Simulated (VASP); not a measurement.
Input of a VASP 6.6.1 run:

Contents of INCAR:

```
PREC     = Accurate       # precision mode
ENCUT    = 520            # plane-wave cutoff, eV
EDIFF    = 1E-6           # SCF threshold, eV
ISMEAR   = 0              # smearing method
SIGMA    = 0.1            # smearing width, eV
LREAL    = F              # projectors in reciprocal space
LASPH    = T              # aspherical terms in the spheres
NELM     = 100            # most SCF steps
ALGO     = Fast           # electronic algorithm
ISIF     = 2              # what is computed and relaxed
LWAVE    = F              # write WAVECAR
LCHARG   = F              # write CHGCAR
LDIPOL   = T            
IDIPOL   = 3            
DIPOL    = 0.5 0.5 0.500
GGA      = PE             # functional
NBANDS   = 69             # bands
```

File KPOINTS:

```
Automatic mesh
0
Gamma
  8 8 1
```

POSCAR

```
In3Ag7
1.0
    4.2349243908      0.0000000000      0.0000000000
    0.0000000000      4.2349243908      0.0000000000
    0.0000000000      0.0000000000     23.4698487816
In Ag
3 7
Direct
    0.0000000000      0.0000000000      0.3137481333
    0.0000000000      0.0000000000      0.4999999981
    0.0000000000      0.0000000000      0.6862518743
    0.5000000000      0.5000000000      0.3254971888
    0.0000000000      0.5000000000      0.4109455505
    0.5000000000      0.0000000000      0.4109455505
    0.5000000000      0.5000000000      0.4999999917
    0.0000000000      0.5000000000      0.5890544494
    0.5000000000      0.0000000000      0.5890544494
    0.5000000000      0.5000000000      0.6745028139
```

Potentials or basis: VASP PAW PBE potentials, release 64 (In_d, Ag).

Launch:

```bash
$ cat potpaw_PBE.64/In_d/POTCAR potpaw_PBE.64/Ag/POTCAR > POTCAR
$ mpirun -np 1 vasp_std > vasp.out
```

Question: What does it give for the largest force?

Answer: 0.014 eV/Å.

Question: Estimate the band gap on the k mesh.

Answer: None (metal or under the smearing width).

Forces in eV/Å, atoms in the order of the input:
```
In   0.000  0.000 -0.002
In   0.000  0.000  0.000
In   0.000  0.000  0.002
Ag   0.000  0.000 -0.002
Ag   0.000  0.000  0.014
Ag   0.000  0.000  0.014
Ag   0.000  0.000  0.000
Ag   0.000  0.000 -0.014
Ag   0.000  0.000 -0.014
Ag   0.000  0.000  0.002
```

Run time: the PBE single point behind this (10 atoms in its input) needed 8.7 min on one MPI rank of AMD EPYC 9R45 (Zen 5). The host was shared, so the time is rough.
